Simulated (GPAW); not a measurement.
# NiPt (R-3m) in GPAW: equation of state

How stiff is NiPt in PBEsol, and what volume does it want? The cell is scaled to several volumes.

Program: GPAW 26.7.0. These are calculated values, not measurements. Logs are shortened: lines on timing, memory, paths and dates and some standing lists are left out, and cuts for length are marked. The log counts tension as positive stress, the text compression.

### 1 The crystal as given

The structure is trigonal, space group R-3m (No. 166). Conventional cell: a = 2.707 Å, b = 2.707 Å, c = 12.689 Å, α = 90.00°, β = 90.00°, γ = 120.00°. Pt (site symmetry -3m) is surrounded by 6 Ni at 2.63 Å and 6 Pt at 2.71 Å. Ni (site symmetry -3m) is surrounded by 6 Pt at 2.63 Å and 6 Ni at 2.71 Å.

The cell comes from a database or a generator and needn't be the stable form of this composition.

### 2 Equation of state, PBEsol, collinear spin, ferromagnetic start

File run.py:

```python
from ase import Atoms
from ase.eos import EquationOfState
from ase.io import Trajectory
from ase.units import GPa
from ase.parallel import parprint
from gpaw import GPAW, PW, setup_paths

setup_paths.insert(0, '.')

atoms = Atoms(['Pt', 'Ni'],
              cell=[[1.3535998424, 0.7815012334, 4.2296453483],
                    [-1.3535998424, 0.7815012334, 4.2296453483],
                    [0.0, -1.5630024668, 4.2296453483]],
              scaled_positions=[[0.5, 0.5, 0.5],
                                [0.0, 0.0, 0.0]],
              pbc=True)
atoms.set_initial_magnetic_moments([0.0, 1.0])

traj = Trajectory('eos.traj', 'w')
volumes, energies = [], []
for x in [0.94, 0.96, 0.98, 1.0, 1.02, 1.04, 1.06]:
    a = atoms.copy()
    a.set_cell(atoms.cell * x**(1 / 3), scale_atoms=True)
    calc = GPAW(mode=PW(600),
                xc='PBEsol',
                kpts={'size': (11, 11, 11), 'gamma': True},
                occupations={'name': 'fermi-dirac', 'width': 0.05},
                nbands=29,
                convergence={'density': 1e-05, 'energy': 1e-05},
                maxiter=150,
                txt=f'eos-{x:.2f}.txt')
    a.calc = calc
    energies.append(a.get_potential_energy(force_consistent=True))
    volumes.append(a.get_volume())
    p = -a.get_stress()[:3].mean() / GPa
    calc.write(f'eos-{x:.2f}.gpw')
    traj.write(a)
    parprint(f'{x:.2f} {volumes[-1]:10.4f} A^3 {energies[-1]:14.6f} eV {p:9.3f} GPa', flush=True)

v0, e0, B = EquationOfState(volumes, energies, eos='birchmurnaghan').fit()
parprint(f'V0 = {v0:.4f} A^3, E0 = {e0:.6f} eV, B0 = {B / GPa:.2f} GPa')
```

Potentials or basis: PAW data sets generated in the run's folder for this functional, pw.

Started as:

```bash
$ gpaw-setup -f PBEsol Ni Pt
$ OMP_NUM_THREADS=1 mpirun -n 4 gpaw python run.py
```

The program printed:

```text
__  _  _
 | _ |_)|_||  |
 |__||  | ||/\| - 26.7.0

Input parameters:
  mode=PW(ecut=600.0),
  convergence={'density': 1e-05, 'energy': 1e-05},
  kpts=MonkhorstPack(size=(11, 11, 11), gamma=True),
  maxiter=150,
  nbands=29,
  occupations=Occupations(name='fermi-dirac', width=0.05),
  xc=XC(name='PBEsol')

Diagonalizing LCAO Hamiltonian
Converting LCAO to pw mode

       Pt

       Ni

Atoms  # Å, Bohr magnetons
|   | symbol |        x |         y |        z |    initial magnetic moments |
|---|--------|----------|-----------|----------|-----------------------------|
| 0 |     Pt | 0.000000 | -0.000000 | 6.214953 | ( 0.0000,  0.0000,  0.0000) |
| 1 |     Ni | 0.000000 |  0.000000 | 0.000000 | ( 0.0000,  0.0000,  1.0000) |

Unit cell  # Å
| periodic |         x |         y |        z |  lengths |    angles |
|----------|-----------|-----------|----------|----------|-----------|
|      yes |  1.325968 |  0.765548 | 4.143302 | 4.417149 | 34.937587 |
|      yes | -1.325968 |  0.765548 | 4.143302 | 4.417149 | 34.937587 |
|      yes |  0.000000 | -1.531096 | 4.143302 | 4.417149 | 34.937587 |

Number of symmetries: 12
Symmetry operations  # r_c * U_cc + t_c -> r_c
|    | kind |            matrix            |
|----|------|------------------------------|
|  0 |  E   |  1, 0, 0,  0, 1, 0,  0, 0, 1 |
|  1 |  σ   |  1, 0, 0,  0, 0, 1,  0, 1, 0 |
|  2 |  σ   |  0, 1, 0,  1, 0, 0,  0, 0, 1 |
|  3 |  C3  |  0, 1, 0,  0, 0, 1,  1, 0, 0 |
|  4 |  C3  |  0, 0, 1,  1, 0, 0,  0, 1, 0 |
|  5 |  σ   |  0, 0, 1,  0, 1, 0,  1, 0, 0 |
|  6 |  C2  |  0, 0,-1,  0,-1, 0, -1, 0, 0 |
|  7 |  S6  |  0, 0,-1, -1, 0, 0,  0,-1, 0 |
|  8 |  S6  |  0,-1, 0,  0, 0,-1, -1, 0, 0 |
|  9 |  C2  |  0,-1, 0, -1, 0, 0,  0, 0,-1 |
| 10 |  C2  | -1, 0, 0,  0, 0,-1,  0,-1, 0 |
| 11 |  i   | -1, 0, 0,  0,-1, 0,  0, 0,-1 |

BZ-sampling:
  Number of BZ points: 1331
  Number of IBZ points: 146

  Monkhorst-Pack size: [11, 11, 11]
  Monkhorst-Pack shift: [0, 0, 0]

K-points  # in reciprocal-cell coordinates
|     |                                coordinates |     weight |
|-----|--------------------------------------------|------------|
|   0 | (  0.00000000,   0.00000000,   0.00000000) | 0.00075131 |
|   1 | (  0.09090909,   0.00000000,  -0.09090909) | 0.00450789 |
|   2 | (  0.09090909,   0.00000000,   0.00000000) | 0.00450789 |
|   3 | (  0.09090909,   0.09090909,  -0.09090909) | 0.00450789 |
|   4 | (  0.09090909,   0.09090909,   0.00000000) | 0.00450789 |
|   5 | (  0.09090909,   0.09090909,   0.09090909) | 0.00150263 |
|   6 | (  0.18181818,  -0.09090909,  -0.09090909) | 0.00450789 |
|   7 | (  0.18181818,   0.00000000,  -0.18181818) | 0.00450789 |
|   8 | (  0.18181818,   0.00000000,  -0.09090909) | 0.00901578 |
|   9 | (  0.18181818,   0.00000000,   0.00000000) | 0.00450789 |
| ... |                                            |            |
| 145 | (  0.45454545,   0.45454545,   0.45454545) | 0.00150263 |

Plane wave coefficients: 855
Cutoff: 600.0 eV

Spin-components: 2 (collinear spins)
Bands:           29
Projectors:      12
Spin-degeneracy: 1
Datatype:        complex128

Parallelization:
  kpt:    4
  domain: 1
  band:   1

Density:
  Valence electrons: 32.0
  Components: 2
  Grid points: [25 25 25]
  Charge: 0.0  # |e|

Potential:
  Grid points: [25 25 25]

species:
  Pt:
    name:    Platinum
    Z:       78.0
    valence: 16
    core:    62
    charge:  0.0  # [|e|]
    compensation charges:
      type: gauss
      rc: 0.41  # [Å]
      lmax: 2
    cutoffs:
      filter: 2.26  # [Å]
      core: 2.26  # [Å]
    projectors
    | kind |    occ | energy [eV] | rcut [Å] |
    |------|--------|-------------|----------|
    |   6s |  1.000 |      -5.666 |    1.307 |
    |   5p |  6.000 |     -56.073 |    1.371 |
    |   6p |  0.000 |      -0.783 |    1.371 |
    |   5d |  9.000 |      -6.179 |    1.307 |
    |    s |        |      21.545 |    1.307 |
    |    d |        |      21.032 |    1.307 |

    Using partial waves for Pt as LCAO basis

  Ni:
    name:    Nickel
    Z:       28.0
    valence: 16
    core:    12
    charge:  0.0  # [|e|]
    compensation charges:
      type: gauss
      rc: 0.36  # [Å]
      lmax: 2
    cutoffs:
      filter: 2.14  # [Å]
      core: 1.98  # [Å]
    projectors
    | kind |    occ | energy [eV] | rcut [Å] |
    |------|--------|-------------|----------|
    |   4s |  2.000 |      -5.661 |    1.164 |
    |   3p |  6.000 |     -71.261 |    1.207 |
    |   4p |  0.000 |      -1.193 |    1.207 |
    |   3d |  8.000 |      -8.901 |    1.138 |
    |    s |        |      21.550 |    1.164 |
    |    d |        |      18.310 |    1.138 |

    Using partial waves for Ni as LCAO basis

Reference energy: -541568.179831  # eV

eigensolver:
  PPCG
  Converge bands: occupied
  niter=2

density mixing:
  MSR1-Mixer
  Pratt-step length: 0.05
  Maximum mixing coefficient: 0.75
  Old densities: 10
  SVD Regularization: 0.005
  Good broyden scale: 1.0
  Trust region scale: 1.0
  Backstep threshold: 4.0
  History deletion threshold: 6.0
  Fourier metric: weight=20.0, sigma=0.015

occupation numbers:
  Fermi-Dirac:
    width: 0.0500  # eV

poisson solver:
  ecut: 4800.0  # eV

xc functional:
  name: PBEsol with 2 nearest neighbor stencil

convergence criteria:
- Maximum integral of absolute [dens]ity change: 1e-05 electrons / valence electron
- Maximum [total energy] change in last 3 cyles: 1e-05 eV / valence electron
- Maximum integral of absolute [eigenst]ate change: 4e-08 eV^2 / valence electron
maximum number of iterations: 150

SCF iterations
|iter     | |      energy | eigst |  dens |  magmom |
|---------|-|-------------|-------|-------|---------|
|iter:   1| |  -18.989568 | +0.14 |       |  +1.0005|
|iter:   2| |  -16.534966 | -2.27 | -0.88 |  +0.9600|
|iter:   3| |  -15.689978 | -2.19 | -1.01 |  +0.8283|
|iter:   4| |  -15.398747 | -2.68 | -1.27 |  +0.8768|
|iter:   5| |  -15.280094 | -3.15 | -1.37 |  +0.8351|
|iter:   6| |  -15.282917 | -3.52 | -1.89 |  +0.8680|
|iter:   7| |  -15.287315 | -3.44 | -1.92 |  +0.9143|
|iter:   8| |  -15.288709 | -4.61 | -2.41 |  +0.9364|
|iter:   9| |  -15.290567 | -4.27 | -2.61 |  +0.9812|
|iter:  10| |  -15.290578 | -6.05 | -2.77 |  +0.9868|
|iter:  11| |  -15.290557c| -5.91 | -2.95 |  +0.9964|
|iter:  12| |  -15.290562c| -7.67c| -3.85 |  +0.9984|
|iter:  13| |  -15.290555c| -7.88c| -4.09 |  +0.9984|
|iter:  14| |  -15.290550c| -7.85c| -4.55 |  +0.9982|
|iter:  15| |  -15.290550c| -8.53c| -5.33c|  +0.9982|

Converged in 15 steps
Energy contributions relative to reference atoms: (reference = -541568.179831)

Energy contributions:
  Kinetic:           6.117421
  Coulomb:          -5.014044
  Zero:             -0.496999
  External:          0.000000
  Xc:              -15.885248
  Entropy:          -0.023361
  Spinorbit:         0.000000
  ----------------------------
  Free energy:     -15.302230
  Extrapolated:    -15.290550

dipole moment: (-0.000000, -0.000000, -25.345193)  # |e|*Ang

Total magnetic moment: (0.000000, 0.000000, 0.998231)

Local magnetic moments
|        x |        y |        z |
|----------|----------|----------|
| 0.000000 | 0.000000 | 0.251349 |  # Pt   0
| 0.000000 | 0.000000 | 0.791062 |  # Ni   1

Fermi level: 11.076
Eigenvalues  # (at kpt = [0.000, 0.000, 0.000])
| band index |      eig [eV] | occ [0-1] |      eig [eV] | occ [0-1] |
|------------|---------------|-----------|---------------|-----------|
|          0 |       -52.879 |     1.000 |       -51.928 |     1.000 |
|        ... |               |           |               |           |
|          9 |         6.809 |     1.000 |         6.993 |     1.000 |
|         10 |         8.167 |     1.000 |         8.707 |     1.000 |
|         11 |         8.167 |     1.000 |         8.707 |     1.000 |
|         12 |         8.471 |     1.000 |         9.133 |     1.000 |
|         13 |         9.657 |     1.000 |        10.258 |     1.000 |
|         14 |         9.657 |     1.000 |        10.258 |     1.000 |
[... 8 lines left out ...]
|         23 |        34.990 |     0.000 |        34.972 |     0.000 |
|         24 |        34.990 |     0.000 |        34.972 |     0.000 |
|        ... |               |           |               |           |
|         28 |        37.934 |     0.000 |        38.052 |     0.000 |

No gap
No difference between direct/indirect transitions

Stress tensor  # eV/Ang^3
|         x |         y |         z |
|-----------|-----------|-----------|
| -0.057638 |  0.000000 |  0.000000 |
| -0.000000 | -0.057638 | -0.000000 |
|  0.000000 | -0.000000 | -0.062252 |

# Writing to eos-0.94.gpw (mode='')
```

Wall time 14 min (4 MPI ranks of AMD EPYC 7R43 (Zen 3), shared host); peak memory 0.46 GiB.

Results:

```
Equilibrium volume                        : 13.06 Å³/atom
Bulk modulus at fixed shape and positions : 252 GPa
Pressure derivative of the bulk modulus   : 5.2
```

Energy against volume, from the lowest point:
```tsv
volume (Å³/atom)	energy (meV/atom)
12.617	12.25
12.886	1.42
13.154	0.00
13.423	6.90
13.691	21.13
13.960	41.80
14.228	68.13
```

Caveat: the stock nickel data set gives pressures a few GPa off other programs; the cell was scaled at fixed shape and fractional positions, which overstates the stiffness of a crystal with free parameters, most of all of layers and chains; the program warned that so skewed a cell can give wrong results. The run has no spin-orbit coupling, so splittings on Pt are missing.
